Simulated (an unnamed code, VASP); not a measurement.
# ZrB in VASP and in the unnamed code

```
Zr B
1.0
     0.00000    2.45158    2.45158
     2.45158    0.00000    2.45158
     2.45158    2.45158    0.00000
Zr B
1 1
Direct
  0.00000 0.00000 0.00000
  0.50000 0.50000 0.50000
```

Alike in both runs: functional PBE; k mesh 8 × 8 × 8; occupations gaussian, width 0.1 eV; no spin polarisation.

The unnamed code relaxed the structure, and its values are those at the end. VASP's run is a single point on that final structure, the one shown.

|  | VASP | unnamed code |
| --- | --- | --- |
| version | VASP 6.6.1 | unnamed code |
| potentials or method | VASP PAW PBE potentials, release 64 (Zr_sv, B) | scalar-relativistic, plane waves, PAW |
| plane-wave cutoff (eV) | 520 | 420 |
| valence electrons in the cell | 15 | 15 |

```csv
,VASP,unnamed code,unnamed code less VASP
gap on the k mesh at the Fermi level (eV),none,none,-
pressure (GPa),0.3,0.2,-0.10
```

A gap of «none» marks a metal or a gap that the smearing closes. The functional is the same, so the differences come from potentials, cutoffs and numerics.
